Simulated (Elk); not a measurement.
Crystal: BeSe.

```
CELL_PARAMETERS angstrom
0.00000 2.53500 2.53500
2.53500 0.00000 2.53500
2.53500 2.53500 0.00000
ATOMIC_POSITIONS crystal
Se 0.75000 0.75000 0.75000
Be 0.00000 0.00000 0.00000
```

Base run:

```yaml
Program: Elk 11.2.3 (patched build)
Functional: PBE
Potentials_or_basis: APW+lo
rgkmax: 8
k_mesh: 9 × 9 × 9
Occupations: fermi-dirac, width 0.05 eV
Spin: no spin polarisation
```

Its results: band gap on the k mesh 2.62 eV, indirect (least direct gap 4.70 eV).

Q: The run is repeated on the same cell with these changes: functional from PBE to TB-mBJ. What comes out?

A: Band gap on the k mesh 3.52 eV, indirect (least direct gap 5.80 eV).

Caveats: some core charge leaks from the spheres; the mesh misses the band edges, which the band path finds closer together (some runs); this is a model potential without an energy functional, so only levels have meaning (some runs).

Wall times with 2 atoms in the input: PBE band structure, 31 s; TB-mBJ band structure, 1.7 min. They ran on 2 threads of Arm Neoverse V1. Launch command: `OMP_NUM_THREADS=2 elk`. The times give a sense of scale, and aren't a controlled comparison. The hosts were shared, so the times are rough.
